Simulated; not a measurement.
# V (P6_3/mmc): a series of runs

Runs on V. Level: LDA. Tasks: single point, equation of state.

Everything below comes from runs of the program. Logs are shortened: lines on timing, memory, paths and dates and some standing lists are left out, and cuts for length are marked.

### Step 1. The structure

Symmetry: P6_3/mmc, No. 194, hexagonal system. The conventional cell has a = 2.604 Å, b = 2.604 Å, c = 4.723 Å, α = 90.00°, β = 90.00°, γ = 120.00°. Around V (site symmetry -6m2) lie 12 V at 2.60 to 2.80 Å.

This isn't the form of V at room conditions, which is bcc.

### Step 2. Single point, LDA, collinear spin, ferromagnetic start, 13.04 Å³/atom (volume scaled by 0.94)

Contents of input.yaml:

```yaml
crystal:
  lattice:
    - [2.551130326, 0.0, 0.0]
    - [-1.275565163, 2.2093436706, 0.0]
    - [0.0, 0.0, 4.6269143324]
  atoms:
    - { symbol: V, position: [0.3333333333, 0.6666666667, 0.25], spin: 2.0 }
    - { symbol: V, position: [0.6666666667, 0.3333333333, 0.75], spin: 2.0 }
hamiltonian:
  xc: lda
  pseudopotentials: { kind: paw }
magnetization:
  spin_polarized: true
kpoints:
  mp_grid: { grid: [12, 12, 6] }
scf:
  occupations: { method: fermi_dirac, width: 0.05 }
output:
  forces: true
  stress: true
  eigenvalues: true
  write_density: true
  write_potential: true
  elf: true
  volumetric_format: npy
```

Potentials or basis: built-in PAW.

The run is started by

```sh
dft run input.yaml --threads 2 --pin off --max-ram 5632MiB --backend cpu --events-out ev --progress --plain --runs-dir out
```

The log of the run:

```text
Warning: RAYON_NUM_THREADS=2 ignored (pool sized by the plan → 2); use --threads N
Engine: dft, x86_64-unknown-linux-gnu
Pseudopotentials: kind: paw
Pseudopotential: V, paw, valence charge 13, recommended cutoff 420 eV (normal), V.paw
Functional definition: SPW92
  exchange = slater_x
  correlation = pw_c
Crystal: 2 atoms, lattice volume = 26.079 Å³
Basis set: ecut = 420 eV, 513 PW (Γ)
Bands: 19, of which v1, the nominal top of the filled ones, is band 13 counted from 1 (12 counted from 0)
Symmetry: 24 space group operations
Space group: P63/mmc (ITA 194), of the structure as read, at distance tolerance 3.0e-5 Å
Magnetic group: BNS 194.263 (UNI 1493), of the structure as read, at distance tolerance 3.0e-5 Å
k-points: 76 of 864
Non-local potential: V, projectors of the file, l = 0: 3, l = 1: 2, l = 2: 3, l = 3: 1
PAW form: soft (Blöchl's): semilocal exchange-correlation on the pseudo side does not see the compensation charge
PAW frozen core: V, regenerated for the run's functional, and the local potential with it (the file was generated under x = pbe(κ = 0.804, μ = 0.2195149727645171), c = pbe(β = 0.06672455060314922))
PAW one-centre angular grid: V, 590 points (default); XC on 64 Gauss nodes
Initial density: superposition of atomic densities (chi_scale 0.1, normalization cell)
Starting moments: Σ|m| = 4 μB on 2 of 2 sites
Initial wavefunctions: pseudopotential atomic-orbital guess
Functional: x = slater, c = lda
SCF iter   1: F=—  HF=-5721.729107 eV  |F-HF|=—  |Δ(HF+E_count)|=         —  Δρ=1.68e-1 (↑1.68e-1 ↓9.01e-2)  dr2=2.08e0  dr2_m=3.78e0  M=0.740 μB ∫|m|=0.740 μB  β_m=0.30  ethr=3.10e-3  ⟨swp⟩=3.8  Hψ=10601  notcnv=0
Mixer restart at iter 1: flushing history
preconditioner: auto → none  [metal: Δε(μ)=0.013 eV  Ē_g=5.066 eV  σ=0.050 eV  W_gap=0.07  n_scr=4 (ndim 8)  ℏωp=23.0 eV  f_vac=0.000  D(μ)=3.08/eV (n_scr^D=36)  sad-step TF]
SCF iter   2: F=—  HF=-5720.309518 eV  |F-HF|=—  |Δ(HF+E_count)|=    1.42e0  Δρ=1.13e-1 (↑1.13e-1 ↓7.38e-2)  dr2=6.19e-1  dr2_m=2.00e0  M=0.630 μB ∫|m|=0.630 μB  β_m=0.63  ethr=3.10e-3  ⟨swp⟩=2.8  Hψ=5893  notcnv=0  defer=70
SCF iter   3: F=—  HF=-5720.402100 eV  |F-HF|=—  |Δ(HF+E_count)|=   9.26e-2  Δρ=3.04e-2 (↑3.04e-2 ↓1.19e-2)  dr2=1.10e-1  dr2_m=9.62e-2  M=0.145 μB ∫|m|=0.145 μB  β_m=0.61  ethr=2.38e-3  ⟨swp⟩=2.0  Hψ=4019  notcnv=0  defer=70
SCF iter   4: F=—  HF=-5720.380214 eV  |F-HF|=—  |Δ(HF+E_count)|=   2.19e-2  Δρ=3.89e-3 (↑1.66e-3 ↓3.89e-3)  dr2=3.67e-3  dr2_m=9.67e-4  M=0.022 μB ∫|m|=0.022 μB  β_m=0.81  ethr=4.24e-4  ⟨swp⟩=2.7  Hψ=5967  notcnv=0  defer=54
SCF iter   5: F=—  HF=-5720.376340 eV  |F-HF|=—  |Δ(HF+E_count)|=   3.87e-3  Δρ=1.55e-3 (↑7.00e-4 ↓1.55e-3)  dr2=2.24e-4  dr2_m=2.81e-4  M=-0.003 μB ∫|m|=0.003 μB  β_m=0.77  ethr=1.41e-5  ⟨swp⟩=2.2  Hψ=5599  notcnv=0  defer=45
SCF iter   6: F=—  HF=-5720.376521 eV  |F-HF|=—  |Δ(HF+E_count)|=   1.81e-4  Δρ=2.22e-4 (↑1.10e-4 ↓2.22e-4)  dr2=4.54e-6  dr2_m=6.06e-6  M=0.000 μB ∫|m|=0.001 μB  β_m=0.84  ethr=8.60e-7  ⟨swp⟩=2.5  Hψ=4809  notcnv=0  defer=45
SCF iter   7: F=—  HF=-5720.376526 eV  |F-HF|=—  |Δ(HF+E_count)|=   5.46e-6  Δρ=2.18e-5 (↑1.48e-5 ↓2.18e-5)  dr2=1.02e-7  dr2_m=5.12e-8  M=0.000 μB ∫|m|=0.000 μB  β_m=0.89  ethr=1.74e-8  ⟨swp⟩=2.5  Hψ=4802  notcnv=0  defer=45
SCF iter   8: F=—  HF=-5720.376527 eV  |F-HF|=—  |Δ(HF+E_count)|=   1.08e-7  Δρ=6.45e-6 (↑6.45e-6 ↓4.08e-6)  dr2=6.69e-9  dr2_m=5.05e-9  M=0.000 μB ∫|m|=0.000 μB  β_m=0.92  ethr=3.92e-10  ⟨swp⟩=2.5  Hψ=4761  notcnv=0  defer=45
SCF iter   9: F=—  HF=-5720.376527 eV  |F-HF|=—  |Δ(HF+E_count)|=   5.49e-9  Δρ=7.55e-7 (↑7.55e-7 ↓6.46e-7)  dr2=3.32e-10  dr2_m=3.17e-11  M=0.000 μB ∫|m|=0.000 μB  β_m=0.96  ethr=2.57e-11  ⟨swp⟩=2.1  Hψ=3866  notcnv=0  defer=45
SCF iter  10: F=-5720.376527 eV  HF=-5720.376527 eV  |F-HF|=8.19e-12  |Δ(HF+E_count)|=  2.23e-10  Δρ=9.68e-8 (↑9.58e-8 ↓9.68e-8)  dr2=6.66e-12  dr2_m=1.56e-13  M=-0.000 μB ∫|m|=0.000 μB  ethr=1.28e-12  ⟨swp⟩=4.0  Hψ=11965  notcnv=0
SCF 1 converged in 10 iterations: F = -5720.376527 eV  dr2 = 6.66e-12
the search or the solves at the SCF's close seem to have found levels that the self-consistency loop had missed (the run counts 2). By its estimate they hold under 1e-12 electrons; where the run keeps them, the occupations were computed again with them
WARN: the starting moments were not kept: the SCF closed with an absolute magnetisation of 5.9e-7 μB, where they sum to 4 μB in size (2 sites). That is at most 0.1 of that sum. Measured as dr2_m measures the in/out step, that magnetisation stands 7.5e-14 eV from none, at or under the dr2_threshold of 1.0e-7 eV: it is no larger than a step whose dr2_m would equal this threshold. The system may hold no moment; this SCF shows only that its start led to no more than that. To try another start: raise the starting moments (crystal.atoms[].spin, magnetization.per_species, magnetization.initial_magnetization, or on a non-collinear deck that types none of these the spinor_matrix: blocks that start its atoms; where the total moment is fixed, keep their sum and leave initial_magnetization as it is; typed ones take the place of any that the run laid by itself, positive ones on a crystal's lanthanoids without a Hubbard term where scf.initial_density.shell_occupations: [] is typed) or, if the notice of its spin-set hold's release reads "site moments contracting" or "site moments show no strong build", lengthen the hold (scf.mixing.spin_hold: { on: { confirm: 4 } }). Each may lead to a state that holds a moment. A second SCF, from the converged charge density, with the starting moments and any scf.initial_density.shell_occupations laid on it anew, would have followed, and was not run: the deck does not ask for one (magnetization.retry_lost_moments is false, the default). To let it run, set magnetization.retry_lost_moments: true and run the deck again, where that key's refused combinations let it; where memory then withholds it, that run's warning says so.
SCF converged after 10 iterations
Magnetization: -0.0000 μB (13.0000 up, 13.0000 down)
Absolute magnetization: 0.0000 μB (∫|ρ↑−ρ↓|, with the PAW one-centre terms)
Spin contamination: 0.0000 ħ² per cell (⟨S²⟩ above its minimum at these occupations)
Per-site moments (μB) at R_I (Å): [(-2.2036146695249947e-7, 1.0523412594557389), (-2.2036146707913556e-7, 1.0523412594557389)]
Free energy (F): -5720.376527 eV
Harris-Foulkes:  -5720.376527 eV  (|F-HF|=8.19e-12)
Internal energy: -5720.354408 eV  (E = F + TS)
E sigma→0 (E₀):  -5720.365467 eV
Entropy (-TS):   -0.022119 eV (-11.059 meV/atom)
Fermi energy:    17.188444 eV
--- Per-component energies (eV) ---
  E_band       = -273.001400
  E_kinetic    = 675.102221
  E_local      = -1764.232732  (includes V_loc(G=0)·N_el)
  E_nonlocal   = -80.249427
  E_hartree    = 812.797407
  E_xc         = -259.370778
  E_vxc        = -330.686757  (∫ρ·V_xc dr)
  E_paw        = -2124.026266  (= ΣΔE_a)
  E_vpaw       = -398.530148  (= ΣTr[D̂ρ^β])
  E_aug_tail   = 0.000503  (compensation charges beyond the density's cutoff)
  E_ewald      = -2981.067636
  E_core_change = 0.692300  (= ΣΔE_core)
  E_smearing   = -0.022119  (= −TS)
  E_closure    = 0.000000  (closes the sum)
  Σ components = -5720.376527   (vs F -5720.376527, Δ=0.00e0)
--- Forces (eV/Å), atoms counted from 1 ---
  atom   1  V      0.00000000    -0.00000000     0.00000000
  atom   2  V     -0.00000000     0.00000000     0.00000000
  max |Σ_I F_I| component: 9.25e-18 eV/Å
--- Stress (GPa, compression-positive) ---
       -3.018451       0.000000       0.000000
       -0.000000      -3.018451       0.000000
        0.000000       0.000000      -1.216709
  P = ⅓ Tr σ = -2.4179 GPa (-24.179 kbar)
--- Band table (eV; the first three rows and the last of 152) ---
  k-point 0 ↑: bands = ["-46.1569", "-46.0127", "-20.6520", "-19.8508", "-19.6903", "-19.6903", "-19.6196", "-19.6196", "10.2573", "13.6135", "16.5280", "17.1597", "17.5024", "17.5024", "17.8463", "17.8463", "19.1157", "19.1157", "20.2686"]
  k-point 1 ↑: bands = ["-46.1474", "-46.0225", "-20.6001", "-19.9064", "-19.6856", "-19.6856", "-19.6244", "-19.6244", "10.4929", "13.4970", "16.4469", "16.7801", "17.4859", "17.4859", "17.7909", "17.7909", "19.2382", "19.2382", "20.2321"]
  k-point 2 ↑: bands = ["-46.1212", "-46.0491", "-20.4571", "-20.0568", "-19.6727", "-19.6727", "-19.6373", "-19.6373", "11.1569", "13.0056", "16.2240", "16.2526", "17.4806", "17.4806", "17.6633", "17.6633", "19.5304", "19.5304", "20.1007"]
  k-point 75 ↓: bands = ["-45.8437", "-45.8437", "-20.4838", "-20.4838", "-20.3889", "-20.3889", "-19.9637", "-19.9637", "15.4512", "15.4512", "15.4685", "15.4685", "16.6281", "16.6281", "18.1789", "18.1789", "20.3197", "20.3197", "25.8530"]
```

rho_z.tsv:

```text
# z_ang	rho[e/angstrom^3]	rho_spin[e/angstrom^3]
# format = dft-planar-average/11
# lattice	2.551130326	0.000000000	0.000000000
# lattice	-1.275565163	2.209343671	0.000000000
# lattice	0.000000000	0.000000000	4.626914332
# sites	2
# site	23	0.000000000	1.472895780	1.156728583
# site	23	1.275565163	0.736447890	3.470185749
0.000000	2.485249e-1	-3.771583e-8
0.144591	2.592399e-1	-3.931337e-8
0.289182	3.011115e-1	-4.387195e-8
0.433773	4.179791e-1	-5.259157e-8
0.578364	6.797238e-1	-6.679763e-8
0.722955	1.125771e0	-7.886303e-8
[... 24 lines left out ...]
4.337732	3.011115e-1	-4.387195e-8
4.482323	2.592399e-1	-3.931337e-8
```

v_z.tsv:

```text
# z_ang	v_es[eV]	v_tot_up[eV]	v_tot_dn[eV]
# format = dft-planar-average/11
# xc	lda
# density_cutoff_ev	1680
# datasets	V=:simpson_from_first_knot:soft:shift=-1614230
# lattice	2.551130326	0.000000000	0.000000000
# lattice	-1.275565163	2.209343671	0.000000000
# lattice	0.000000000	0.000000000	4.626914332
# sites	2
# site	23	0.000000000	1.472895780	1.156728583
# site	23	1.275565163	0.736447890	3.470185749
0.000000	1.692594e1	6.580557e0	6.580556e0
0.144591	1.641622e1	5.951490e0	5.951490e0
0.289182	1.448055e1	3.619643e0	3.619642e0
0.433773	1.121942e1	-3.678484e-1	-3.678491e-1
0.578364	7.733992e0	-4.869160e0	-4.869160e0
0.722955	4.953262e0	-8.792271e0	-8.792271e0
[... 24 lines left out ...]
4.337732	1.448055e1	3.619643e0	3.619642e0
4.482323	1.641622e1	5.951490e0	5.951490e0
```

Wall time 2.3 s (2 threads of Intel Xeon Platinum 8488C (Sapphire Rapids), shared host); peak memory 0.4 GiB.

Results:

```yaml
Free_energy: -5720.3765 eV
Pressure: -2.4 GPa
Band_gap_on_the_k_mesh: none (metal or under the smearing width)
Net_moment: 0.00 μB per cell
Absolute_moment: 0.00 μB per cell
```

Caveat: the PAW data sets come from PBE, with cores solved anew for the run's functional, which leaves a small shift of forces and pressure; the starting moments weren't kept.

### Step 3. Single point, LDA, collinear spin, ferromagnetic start, 13.32 Å³/atom (volume scaled by 0.96)

Changes to input.yaml since step 2:

```diff
@@ -2,5 +2,5 @@
   lattice:
-    - [2.551130326, 0.0, 0.0]
-    - [-1.275565163, 2.2093436706, 0.0]
-    - [0.0, 0.0, 4.6269143324]
+    - [2.5690966245, 0.0, 0.0]
+    - [-1.2845483122, 2.2249029415, 0.0]
+    - [0.0, 0.0, 4.6594993097]
   atoms:
@@ -21,5 +21 @@
   eigenvalues: true
-  write_density: true
-  write_potential: true
-  elf: true
-  volumetric_format: npy
```

Potentials or basis: built-in PAW.

The run is started by

```sh
dft run input.yaml --threads 2 --pin off --max-ram 5632MiB --backend cpu --events-out ev --progress --plain --runs-dir out
```

Run time: 2.3 s. Hardware: 2 threads of Intel Xeon Platinum 8488C (Sapphire Rapids), shared host; peak memory 0.4 GiB.

Results (log left out):

* Free energy: -5720.3614 eV
* Pressure: -6.3 GPa
* Band gap on the k mesh: none (metal or under the smearing width)
* Net moment: 0.00 μB per cell
* Absolute moment: 0.00 μB per cell

Caveat: the PAW data sets come from PBE, with cores solved anew for the run's functional, which leaves a small shift of forces and pressure; the starting moments weren't kept.

### Step 4. Single point, LDA, collinear spin, ferromagnetic start, 13.59 Å³/atom (volume scaled by 0.98)

Changes to input.yaml since step 3:

```diff
@@ -2,5 +2,5 @@
   lattice:
-    - [2.5690966245, 0.0, 0.0]
-    - [-1.2845483122, 2.2249029415, 0.0]
-    - [0.0, 0.0, 4.6594993097]
+    - [2.5868150921, 0.0, 0.0]
+    - [-1.293407546, 2.2402475846, 0.0]
+    - [0.0, 0.0, 4.6916348032]
   atoms:
```

The run is started by

```sh
dft run input.yaml --threads 2 --pin off --max-ram 5632MiB --backend cpu --events-out ev --progress --plain --runs-dir out
```

Wall time 2.3 s (2 threads of Intel Xeon Platinum 8488C (Sapphire Rapids), shared host); peak memory 0.4 GiB.

Results (log left out):

```yaml
Free_energy: -5720.3335 eV
Pressure: -9.8 GPa
Band_gap_on_the_k_mesh: none (metal or under the smearing width)
Net_moment: 0.00 μB per cell
Absolute_moment: 0.00 μB per cell
```

Caveat: the PAW data sets come from PBE, with cores solved anew for the run's functional, which leaves a small shift of forces and pressure; the starting moments weren't kept.

### Step 5. Single point, LDA, collinear spin, ferromagnetic start, 13.87 Å³/atom

Changes to input.yaml since step 4:

```diff
@@ -2,5 +2,5 @@
   lattice:
-    - [2.5868150921, 0.0, 0.0]
-    - [-1.293407546, 2.2402475846, 0.0]
-    - [0.0, 0.0, 4.6916348032]
+    - [2.6042941027, 0.0, 0.0]
+    - [-1.3021470513, 2.2553848518, 0.0]
+    - [0.0, 0.0, 4.723336]
   atoms:
@@ -21 +21,5 @@
   eigenvalues: true
+  write_density: true
+  write_potential: true
+  elf: true
+  volumetric_format: npy
```

The run is started by

```sh
dft run input.yaml --threads 2 --pin off --max-ram 5632MiB --backend cpu --events-out ev --progress --plain --runs-dir out
```

Run time: 2.5 s. Hardware: 2 threads of Intel Xeon Platinum 8488C (Sapphire Rapids), shared host; peak memory 0.4 GiB.

It converged, with:

- Free energy: -5720.2942 eV
- Pressure: -12.9 GPa
- Band gap on the k mesh: none (metal or under the smearing width)
- Net moment: 0.00 μB per cell
- Absolute moment: 0.00 μB per cell

Caveat: the PAW data sets come from PBE, with cores solved anew for the run's functional, which leaves a small shift of forces and pressure; the starting moments weren't kept.

### Step 6. Single point, LDA, collinear spin, ferromagnetic start, 14.15 Å³/atom (volume scaled by 1.02)

Changes to input.yaml since step 5:

```diff
@@ -2,5 +2,5 @@
   lattice:
-    - [2.6042941027, 0.0, 0.0]
-    - [-1.3021470513, 2.2553848518, 0.0]
-    - [0.0, 0.0, 4.723336]
+    - [2.6215415862, 0.0, 0.0]
+    - [-1.310770793, 2.2703216106, 0.0]
+    - [0.0, 0.0, 4.7546172825]
   atoms:
@@ -21,5 +21 @@
   eigenvalues: true
-  write_density: true
-  write_potential: true
-  elf: true
-  volumetric_format: npy
```

Potentials or basis: built-in PAW.

The run is started by

```sh
dft run input.yaml --threads 2 --pin off --max-ram 5632MiB --backend cpu --events-out ev --progress --plain --runs-dir out
```

It took 2.5 s on 2 threads of Intel Xeon Platinum 8488C (Sapphire Rapids), shared host; peak memory 0.4 GiB.

Results (log left out):

- Free energy: -5720.2446 eV
- Pressure: -15.7 GPa
- Band gap on the k mesh: none (metal or under the smearing width)
- Net moment: 0.00 μB per cell
- Absolute moment: 0.00 μB per cell

Caveat: the PAW data sets come from PBE, with cores solved anew for the run's functional, which leaves a small shift of forces and pressure; the starting moments weren't kept.

### Step 7. Single point, LDA, collinear spin, ferromagnetic start, 14.43 Å³/atom (volume scaled by 1.04)

Changes to input.yaml since step 6:

```diff
@@ -2,5 +2,5 @@
   lattice:
-    - [2.6215415862, 0.0, 0.0]
-    - [-1.310770793, 2.2703216106, 0.0]
-    - [0.0, 0.0, 4.7546172825]
+    - [2.6385650605, 0.0, 0.0]
+    - [-1.3192825302, 2.2850643718, 0.0]
+    - [0.0, 0.0, 4.7854922858]
   atoms:
```

The run is started by

```sh
dft run input.yaml --threads 2 --pin off --max-ram 5632MiB --backend cpu --events-out ev --progress --plain --runs-dir out
```

Run time: 2.5 s. Hardware: 2 threads of Intel Xeon Platinum 8488C (Sapphire Rapids), shared host; peak memory 0.41 GiB.

It converged, with:

- Free energy: -5720.1858 eV
- Pressure: -18.2 GPa
- Band gap on the k mesh: none (metal or under the smearing width)
- Net moment: 0.00 μB per cell
- Absolute moment: 0.00 μB per cell

Caveat: the PAW data sets come from PBE, with cores solved anew for the run's functional, which leaves a small shift of forces and pressure; the starting moments weren't kept.

### Step 8. Single point, LDA, collinear spin, ferromagnetic start, 14.70 Å³/atom (volume scaled by 1.06)

Changes to input.yaml since step 7:

```diff
@@ -2,5 +2,5 @@
   lattice:
-    - [2.6385650605, 0.0, 0.0]
-    - [-1.3192825302, 2.2850643718, 0.0]
-    - [0.0, 0.0, 4.7854922858]
+    - [2.6553716605, 0.0, 0.0]
+    - [-1.3276858302, 2.2996193144, 0.0]
+    - [0.0, 0.0, 4.8159739502]
   atoms:
```

The run is started by

```sh
dft run input.yaml --threads 2 --pin off --max-ram 5632MiB --backend cpu --events-out ev --progress --plain --runs-dir out
```

It took 2.6 s on 2 threads of Intel Xeon Platinum 8488C (Sapphire Rapids), shared host; peak memory 0.41 GiB.

Results (log left out):

```yaml
Free_energy: -5720.1187 eV
Pressure: -20.5 GPa
Band_gap_on_the_k_mesh: none (metal or under the smearing width)
Net_moment: 0.00 μB per cell
Absolute_moment: 0.00 μB per cell
```

Caveat: the PAW data sets come from PBE, with cores solved anew for the run's functional, which leaves a small shift of forces and pressure; the starting moments weren't kept.

### Step 9. Equation of state, LDA, collinear spin, ferromagnetic start

Potentials or basis: built-in PAW.

No new run: the results of the series are fitted here.

What came out:

* Equilibrium volume: 12.88 Å³/atom (rough: see the caveat)
* Bulk modulus at fixed shape and positions: 201 GPa (rough)

Energy against volume, from the lowest point:
```
volume (Å³/atom)  energy (meV/atom)
          13.039               0.00
          13.317               7.58
          13.594              21.51
          13.872              41.16
          14.149              65.95
          14.427              95.35
          14.704             128.92
```

Caveat: the minimum lies near or beyond the end of the volumes run; the cell was scaled at fixed shape and fractional positions, which overstates the stiffness of a crystal with free parameters, most of all of layers and chains.
